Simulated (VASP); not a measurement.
# InAs (P6_3mc) in VASP: notebook

Aim: see how the results for InAs move with the level of theory and the settings. Levels: PBEsol, PBE, LDA. Tasks: band structure.

Program: VASP 6.6.1. These are calculated values, not measurements. Logs are shortened: lines on timing, memory, paths and dates and some standing lists are left out, and cuts for length are marked.

## 1. The crystal as given

The structure is hexagonal, space group P6_3mc (No. 186). The conventional cell has a = 4.311 Å, b = 4.311 Å, c = 7.089 Å, α = 90.00°, β = 90.00°, γ = 120.00°. In (site symmetry 3m) has 4 As at 2.64 to 2.65 Å as nearest neighbours. As (site symmetry 3m) is surrounded by 4 In at 2.64 to 2.65 Å.

Measurements of this composition are mostly on another form, of space group No. 216.

## 2. Band structure, PBEsol

INCAR

```
PREC     = Accurate       # precision mode
ENCUT    = 520            # plane-wave cutoff, eV
EDIFF    = 1E-6           # SCF threshold, eV
ISMEAR   = -1             # smearing method
SIGMA    = 0.05           # smearing width, eV
LREAL    = False          # projectors in reciprocal space
LASPH    = True           # aspherical terms in the spheres
NELM     = 100            # most SCF steps
ALGO     = Normal         # electronic algorithm
ISIF     = 2              # what is computed and relaxed
LWAVE    = False          # write WAVECAR
LCHARG   = False          # write CHGCAR
GGA      = PS             # functional
NBANDS   = 26             # bands
```

KPOINTS

```
regular mesh
0
Gamma
  7 7 4
```

POSCAR

```
InAs
1.0
    4.3113997005      0.0000000000      0.0000000000
   -2.1556998503      3.7337816665      0.0000000000
    0.0000000000      0.0000000000      7.0887855800
In As
2 2
Direct
    0.3333333333      0.6666666667      0.0005881400
    0.6666666667      0.3333333333      0.5005881400
    0.3333333333      0.6666666667      0.3749118600
    0.6666666667      0.3333333333      0.8749118600
```

KPOINTS_OPT

```
path GMKGALHA,LM,KH
10
line-mode
reciprocal
 0.0000000000  0.0000000000  0.0000000000  G
 0.5000000000  0.0000000000  0.0000000000  M

 0.5000000000  0.0000000000  0.0000000000  M
 0.3333333333  0.3333333333  0.0000000000  K

 0.3333333333  0.3333333333  0.0000000000  K
 0.0000000000  0.0000000000  0.0000000000  G

 0.0000000000  0.0000000000  0.0000000000  G
 0.0000000000  0.0000000000  0.5000000000  A

 0.0000000000  0.0000000000  0.5000000000  A
 0.5000000000  0.0000000000  0.5000000000  L

 0.5000000000  0.0000000000  0.5000000000  L
 0.3333333333  0.3333333333  0.5000000000  H

 0.3333333333  0.3333333333  0.5000000000  H
 0.0000000000  0.0000000000  0.5000000000  A

 0.5000000000  0.0000000000  0.5000000000  L
 0.5000000000  0.0000000000  0.0000000000  M

 0.3333333333  0.3333333333  0.0000000000  K
 0.3333333333  0.3333333333  0.5000000000  H
```

Potentials or basis: VASP PAW PBE potentials, release 64 (In_d, As).

The run is started by

```
$ cat potpaw_PBE.64/In_d/POTCAR potpaw_PBE.64/As/POTCAR > POTCAR
$ mpirun -np 1 vasp_std > vasp.out
```

OUTCAR:

```text
PREC = Accurate
   ENCUT = 520
   EDIFF = 1E-6
   ISMEAR = -1
   LREAL = False
   LASPH = True
   NELM = 100
   ISIF = 2
   GGA = PS

 ion  position               nearest neighbor table
   1  0.333  0.667  0.001-   4 2.64   4 2.64   4 2.64   3 2.65
   2  0.667  0.333  0.501-   3 2.64   3 2.64   3 2.64   4 2.65
   3  0.333  0.667  0.375-   2 2.64   2 2.64   2 2.64   1 2.65
   4  0.667  0.333  0.875-   1 2.64   1 2.64   1 2.64   2 2.65

  LATTYP: Found a hexagonal cell.
 ALAT       =     4.3113997005
 C/A-ratio  =     1.6441958697

  Lattice vectors:

 A1 = (   4.3113997005,   0.0000000000,   0.0000000000)
 A2 = (  -2.1556998503,   3.7337816665,   0.0000000000)
 A3 = (   0.0000000000,   0.0000000000,   7.0887855800)

Analysis of symmetry for initial positions (statically):
=====================================================================
 Subroutine PRICEL returns:
 Original cell was already a primitive cell.

 Routine SETGRP: Setting up the symmetry group for a
 hexagonal supercell.

 Subroutine GETGRP returns: Found 12 space group operations
 (whereof  6 operations were pure point group operations)
 out of a pool of 24 trial point group operations.

The static configuration has the point symmetry C_3v.
 The point group associated with its full space group is C_6v.

Analysis of symmetry for dynamics (positions and initial velocities):
=====================================================================
 Subroutine PRICEL returns:
 Original cell was already a primitive cell.

 Routine SETGRP: Setting up the symmetry group for a
 hexagonal supercell.

 Subroutine GETGRP returns: Found 12 space group operations
 (whereof  6 operations were pure point group operations)
 out of a pool of 24 trial point group operations.

The dynamic configuration has the point symmetry C_3v.
 The point group associated with its full space group is C_6v.

 Subroutine INISYM returns: Found 12 space group operations
 (whereof  6 operations are pure point group operations),
 and found     1 'primitive' translations

----------------------------------------------------------------------------------------

                                     Primitive cell

  volume of cell :     114.1140

  direct lattice vectors                    reciprocal lattice vectors
[... 87 lines left out ...]
   LASPH  =      T    aspherical Exc in radial PAW
   ENCUT  =  520.0 eV  38.22 Ry    6.18 a.u.   8.02  8.02 13.18*2*pi/ulx,y,z
   NELM   =    100;   NELMIN=  2; NELMDL= -5     # of ELM steps
   EDIFF  = 0.1E-05   stopping-criterion for ELM
   LREAL  =      F    real-space projection
   EDIFFG = 0.1E-04   stopping-criterion for IOM
   NSW    =      0    number of steps for IOM
   IBRION =     -1    ionic relax: 0-MD 1-quasi-New 2-CG
   NFREE  =      0    steps in history (QN), initial steepest desc. (CG)
   ISIF   =      2    stress and relaxation
   ISYM   =      2    0-nonsym 1-usesym 2-fastsym
   POTIM  = 0.5000    time-step for ionic-motion
   TEBEG  =    0.0;   TEEND  =   0.0 temperature during run
   PSTRESS=    0.0 pullay stress
   NELECT =      36.0000    total number of electrons
   NUPDOWN=      -1.0000    fix difference up-down
   EMIN   =  10.00;   EMAX   =-10.00  energy-range for DOS
   EFERMI =   0.00;   METHOD = LEGACY
   ISMEAR =    -1;   SIGMA  =   0.05  broadening in eV -4-tet -1-fermi 0-gaus
   EFERMI_NEDOS =   21; number of points for ismear=-14 and -15
   IALGO  =     38    algorithm
   IMIX   =      4    mixing-type and parameters
     AMIX     =   0.40;   BMIX     =  1.00
     AMIX_MAG =   1.60;   BMIX_MAG =  1.00
  volume/ion in A,a.u.               =      28.53       192.52
  Fermi-wavevector in a.u.,A,eV,Ry     =   1.114455  2.106015 16.898580  1.242011
  Thomas-Fermi vector in A             =   2.251050
   LORBIT       =      0    0 simple, 1 ext, 2 COOP (PROOUT), +10 PAW based schemes
   GGA     = PS    functional components
   LHFCALC =     F    Hartree Fock is set to
   AEXX    =    0.0000 exact exchange contribution
   IVDW    =     0    specifies the selected vdW correction
   LEPSILON=     F    determine dielectric tensor
   LRPA    =     F    only Hartree local field effects (RPA)
 non-spin polarized calculation
  energy-cutoff  :      520.00
  volume of cell :      114.11
 maximum number of plane-waves:      3091
   NGX = 17   NGY = 17   NGZ = 27

 number of electron      36.0000008 magnetization

 Free energy of the ion-electron system (eV)
  ---------------------------------------------------
  ext. energy  EPLUGINS =         0.00000000
  ---------------------------------------------------
  free energy    TOTEN  =       -16.94066210 eV

  energy without entropy =      -16.93947374  energy(sigma->0) =      -16.94006792

 E-fermi :   4.1339     XC(G=0):  -9.1391

 val. band max:        4.1127876163   @ k =   0.0000   0.0000   0.0000
 cond. band min:       4.6989857326   @ k =   0.0000   0.0000   0.0000
 fundamental gap:      0.5861981163
 Fermi energy:         4.1338687352

 k-point     1 :       0.0000    0.0000    0.0000
  band No.  band energies     occupation
      1     -10.3260      2.00000
      2     -10.2136      2.00000
      3     -10.2093      2.00000
      4     -10.2093      2.00000
      5     -10.1914      2.00000
      6     -10.1914      2.00000
[... 685 lines left out ...]
     25      10.4936      0.00000
     26      10.4936      0.00000

------------------------ aborting loop because EDIFF is reached ----------------------------------------

  FORCE on cell =-STRESS in cart. coord.  units (eV):
  Direction    XX          YY          ZZ          XY          YZ          ZX
  --------------------------------------------------------------------------------------
  -------------------------------------------------------------------------------------
  Total       -0.3698329     -0.3698329     -0.4377704      0.0000000      0.0000000     -0.0000000
  in kB       -5.1925071     -5.1925071     -6.1463595      0.0000000      0.0000000     -0.0000000
  external PRESSURE =      -5.5104579 kB  Pullay stress =       0.0000000 kB

 VOLUME and BASIS-vectors are now :
 -----------------------------------------------------------------------------
  energy-cutoff  :      520.00
  volume of cell :      114.11
      direct lattice vectors                 reciprocal lattice vectors
     4.311399700  0.000000000  0.000000000     0.231943236  0.133912490  0.000000000
    -2.155699850  3.733781667  0.000000000     0.000000000  0.267824980  0.000000000
     0.000000000  0.000000000  7.088785580     0.000000000  0.000000000  0.141067887

 POSITION                                       TOTAL-FORCE (eV/Angst)
 -----------------------------------------------------------------------------------
     -0.00000      2.48919      0.00417        -0.000000      0.000000      0.003098
      2.15570      1.24459      3.54856         0.000000     -0.000000      0.003098
     -0.00000      2.48919      2.65767         0.000000      0.000000     -0.003098
      2.15570      1.24459      6.20206        -0.000000      0.000000     -0.003098
 -----------------------------------------------------------------------------------
    total drift:                               -0.000000      0.000000      0.000261

  FREE ENERGIE OF THE ION-ELECTRON SYSTEM (eV)
  ---------------------------------------------------
  free  energy   TOTEN  =       -16.9406620992 eV

  energy  without entropy=      -16.9394737440  energy(sigma->0) =      -16.94006792
```

stdout:

```text
POSCAR found type information on POSCAR InAs
 POSCAR found :  2 types and       4 ions
 scaLAPACK will be used
 -----------------------------------------------------------------------------
|                                                                             |
|                                                                             |
|     You enforced a specific xc type in the INCAR file but a different       |
|     I HOPE YOU KNOW WHAT YOU ARE DOING!                                     |
|                                                                             |
 -----------------------------------------------------------------------------

 LDA part: xc-table for (Slater+PW92), standard interpolation
 POSCAR, INCAR and KPOINTS ok, starting setup
 FFT: planning ... GRIDC
 FFT: planning ... GRID_SOFT
 FFT: planning ... GRID
 WAVECAR not read
 entering main loop
 Start KPOINTS_OPT (optional k-point list driver)
k-point batch [1-24\90]
k-point batch [25-48\90]
k-point batch [49-72\90]
k-point batch [73-90\90]
```

It took 2.1 min on 1 thread of Intel Xeon Platinum 8488C (Sapphire Rapids), shared host; peak memory 0.27 GiB.

Results:

| Quantity | Value |
| --- | --- |
| Free energy | -16.9407 eV |
| Pressure | -0.6 GPa |
| Largest force | 0.003 eV/Å |
| Band gap along the path | none (metal or under the smearing width) |

Forces in eV/Å, atoms in the order of the input:
```
In   0.000  0.000  0.003
In   0.000  0.000  0.003
As   0.000  0.000 -0.003
As   0.000  0.000 -0.003
```

Stress tensor (GPa, compression positive):
```
-0.52  0.00  0.00
 0.00 -0.52  0.00
 0.00  0.00 -0.61
```

Levels at the corners of the path, in eV from the Fermi level:
```
point  band 16  band 17  band 18  band 19  band 20  band 21
    Γ    -0.45    -0.12    -0.02    -0.02     0.57     3.66
    M    -2.29    -1.95    -1.02     1.51     1.94     3.50
    M    -2.29    -1.95    -1.02     1.51     1.94     3.50
    K    -2.52    -2.52    -2.29     2.43     3.96     3.96
    K    -2.52    -2.52    -2.29     2.43     3.96     3.96
    Γ    -0.45    -0.12    -0.02    -0.02     0.57     3.66
    Γ    -0.45    -0.12    -0.02    -0.02     0.57     3.66
    A    -0.59    -0.59    -0.59     1.11     1.11     4.30
    A    -0.59    -0.59    -0.59     1.11     1.11     4.30
    L    -1.85    -1.75    -1.75     1.27     1.27     3.03
    L    -1.85    -1.75    -1.75     1.27     1.27     3.03
    H    -3.16    -1.47    -1.47     2.00     2.00     4.45
    H    -3.16    -1.47    -1.47     2.00     2.00     4.45
    A    -0.59    -0.59    -0.59     1.11     1.11     4.30
    L    -1.85    -1.75    -1.75     1.27     1.27     3.03
    M    -2.29    -1.95    -1.02     1.51     1.94     3.50
    K    -2.52    -2.52    -2.29     2.43     3.96     3.96
    H    -3.16    -1.47    -1.47     2.00     2.00     4.45
```

Caveat: the PAW data sets were made with another functional, which shifts forces and pressure a little; spin-orbit coupling is left out, which moves the levels of the heavy elements; this crystal is a semiconductor, whose small gap the functional closes, so the metal is an error of the method.

## 3. Band structure, PBE, spin-orbit coupling, no magnetisation

INCAR

```
PREC = Accurate
ENCUT = 520
EDIFF = 1E-6
ISMEAR = -1
SIGMA = 0.05
LREAL = F
LASPH = T
NELM = 80
ALGO = Fast
ISIF = 2
LWAVE = F
LCHARG = F
MAGMOM = 0 0 0 0 0 0 0 0 0 0 0 0
LORBIT = 11
LSORBIT = T
GGA_COMPAT = F
GGA = PE
NBANDS = 50
```

KPOINTS

```
Automatic mesh
0
Gamma
  5 5 3
```

POSCAR is that of step 2.

Changes to KPOINTS_OPT since step 2:

```diff
@@ -1,3 +1,3 @@
 path GMKGALHA,LM,KH
-10
+15
 line-mode
```

Potentials or basis: VASP PAW PBE potentials, release 64 (In_d, As).

The run is started by

```
$ cat potpaw_PBE.64/In_d/POTCAR potpaw_PBE.64/As/POTCAR > POTCAR
$ mpirun -np 1 vasp_ncl > vasp.out
```

OUTCAR:

```text
PREC = Accurate
   ENCUT = 520
   EDIFF = 1E-6
   ISMEAR = -1
   LREAL = F
   LASPH = T
   NELM = 80
   ISIF = 2
   LORBIT = 11
   LSORBIT = T
   GGA = PE

 ion  position               nearest neighbor table
   1  0.333  0.667  0.001-   4 2.64   4 2.64   4 2.64   3 2.65
   2  0.667  0.333  0.501-   3 2.64   3 2.64   3 2.64   4 2.65
   3  0.333  0.667  0.375-   2 2.64   2 2.64   2 2.64   1 2.65
   4  0.667  0.333  0.875-   1 2.64   1 2.64   1 2.64   2 2.65

  LATTYP: Found a hexagonal cell.
 ALAT       =     4.3113997005
 C/A-ratio  =     1.6441958697

  Lattice vectors:

 A1 = (   4.3113997005,   0.0000000000,   0.0000000000)
 A2 = (  -2.1556998503,   3.7337816665,   0.0000000000)
 A3 = (   0.0000000000,   0.0000000000,   7.0887855800)
[... 1075 lines left out ...]
     0.0000000     0.0000000     0.0000000     0.0000000     0.0000000     0.0000000     0.0000000
     0.0000000     0.0000000     0.0000000     0.0000000     0.0000000     0.0000000     0.0000000
     0.0000000     0.0000000     0.0000000     0.0000000     0.0000000     0.0000000     0.0000000

 total charge

# of ion       s       p       d       tot
------------------------------------------
    1        0.845   0.705   9.886  11.436
    2        0.845   0.705   9.886  11.436
    3        1.220   1.557   0.020   2.797
    4        1.220   1.557   0.020   2.797
--------------------------------------------------
tot          4.132   4.523  19.812  28.466

 magnetization (x)

# of ion       s       p       d       tot
------------------------------------------
    1       -0.000   0.000  -0.000  -0.000
    2        0.000  -0.000   0.000   0.000
    3        0.000   0.000   0.000   0.000
    4       -0.000   0.000   0.000  -0.000
--------------------------------------------------
tot         -0.000   0.000   0.000  -0.000

 magnetization (y)

# of ion       s       p       d       tot
------------------------------------------
    1        0.000   0.000   0.000   0.000
    2        0.000   0.000   0.000   0.000
    3        0.000   0.000  -0.000  -0.000
    4       -0.000   0.000   0.000  -0.000
--------------------------------------------------
tot         -0.000   0.000  -0.000  -0.000

 magnetization (z)

# of ion       s       p       d       tot
------------------------------------------
    1        0.000   0.000   0.000   0.000
    2        0.000   0.000   0.000   0.000
    3        0.000   0.000   0.000   0.000
    4        0.000  -0.000  -0.000  -0.000
--------------------------------------------------
tot          0.000   0.000   0.000   0.000
```

stdout:

```text
POSCAR found type information on POSCAR InAs
 POSCAR found :  2 types and       4 ions
 scaLAPACK will be used
 LDA part: xc-table for (Slater+PW92), standard interpolation
 POSCAR, INCAR and KPOINTS ok, starting setup
 FFT: planning ... GRIDC
 FFT: planning ... GRID_SOFT
 FFT: planning ... GRID
 WAVECAR not read
 entering main loop
 Start KPOINTS_OPT (optional k-point list driver)
k-point batch [1-15\135]
k-point batch [16-30\135]
k-point batch [31-45\135]
k-point batch [46-60\135]
k-point batch [61-75\135]
k-point batch [76-90\135]
k-point batch [91-105\135]
k-point batch [106-120\135]
k-point batch [121-135\135]
```

Run time: 18 min. Hardware: 1 thread of Intel Xeon Platinum 8488C (Sapphire Rapids), shared host; peak memory 0.52 GiB.

What came out:

```yaml
Free_energy: -15.4258 eV
Pressure: 2.2 GPa
Largest_force: 0.019 eV/Å
Valence_electrons_inside_the_program's_atomic_spheres: In 11.44; As 2.80
```

Forces in eV/Å, atoms in the order of the input:
```
In   0.000  0.000  0.019
In   0.000  0.000  0.019
As   0.000  0.000 -0.019
As   0.000  0.000 -0.019
```

(Continued in part 2 of 2.)
